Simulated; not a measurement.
## 17O NMR of the central transition in NbTlWO6

Cell: a Materials Project structure (computed, not necessarily an observed phase), atoms as given.

```cif
data_NbTlWO6
_symmetry_space_group_name_H-M 'Imma'
_symmetry_Int_Tables_number 74
_cell_length_a 7.4021
_cell_length_b 7.4717
_cell_length_c 10.5480
_cell_angle_alpha 90.000
_cell_angle_beta 90.000
_cell_angle_gamma 90.000
loop_
_atom_site_label
_atom_site_type_symbol
_atom_site_symmetry_multiplicity
_atom_site_Wyckoff_symbol
_atom_site_fract_x
_atom_site_fract_y
_atom_site_fract_z
Nb Nb 4 b 0.0000 0.5000 0.5000
Tl Tl 4 e 0.5000 0.7500 0.3737
W W 4 c 0.2500 0.2500 0.2500
O7 O 4 e 0.5000 0.2500 0.3092
O8 O 4 e 0.0000 0.7500 0.4353
O9 O 16 j 0.6909 0.4331 0.1273
```

One atom of each set is listed; the run and its k-mesh use a cell of 18 atoms with edges of 7.45, 7.45, 7.45 Å.

Level of theory: DFT, r2SCAN, plane waves and PAW, scalar-relativistic, 500 eV cutoff, Γ-centred 5×5×5 k-points, Fermi–Dirac smearing 0.02 eV.

17O has I = 5/2 and Q = -25.58 mb (Pyykkö 2018); at 21.1 T its Larmor frequency is ν₀ = 121.8 MHz. Only the quadrupole interaction is simulated: positions count from each site's isotropic chemical shift, and J coupling is left out, as are shift anisotropy and dipolar coupling, which fast spinning averages.

(1) Give C_Q, η, the quadrupolar product P_Q = |C_Q|(1 + η²/3)^½, the second-order isotropic shift and the breadth of the pattern (fast magic-angle spinning) for each O site.

## Answers

(1) 

| site | first shell | C_Q (MHz) | η | P_Q (MHz) | δ_QIS (ppm) | breadth (kHz) |
| --- | --- | --- | --- | --- | --- | --- |
| O7 | 2 W at 1.95 Å, angle 143°; also 1 Tl at 3.34 Å | -2.23 | 0.11 | 2.23 | -2.02 | 0.544 |
| O8 | 2 Nb at 1.99 Å, angle 140°; also 1 Tl at 3.26 Å | -0.114 | 0.26 | 0.116 | -0.00542 | 0.00151 |
| O9 | 1 W at 1.93 Å, 1 Nb at 2.01 Å, angle 141°; also 1 Tl at 3.29 Å | 1.13 | 0.94 | 1.29 | -0.673 | 0.182 |

δ_QIS = −(ν_Q²/30ν₀²)[I(I+1) − 3/4](1 + η²/3) × 10⁶ ppm with ν_Q = 3|C_Q|/[2I(2I−1)]; it falls as 1/B₀² in ppm, and the breadth as 1/B₀ in kHz.

At O7 and O8 V_zz runs parallel to the line that joins its two neighbours (within 1°) in each case.

At this cell the r2SCAN pressure is -8 GPa, so with r2SCAN the cell would shrink if it were relaxed. The entry's cell may itself be off. The largest force is 0.7 eV/Å, so the atoms aren't at the calculated equilibrium and relaxing them would move these values. Without spin–orbit coupling the gradients at and beside W can be off by some per cent, at some sites by more.

The run took 2.6 min of wall time (2.6 min of CPU time) and 1.8 GiB at its peak, on 1 thread of Arm Neoverse V1 (aarch64; 8 cores open to the job, memory cap 2.5 GiB, no GPU), a shared host with a load of 0.4 a core.
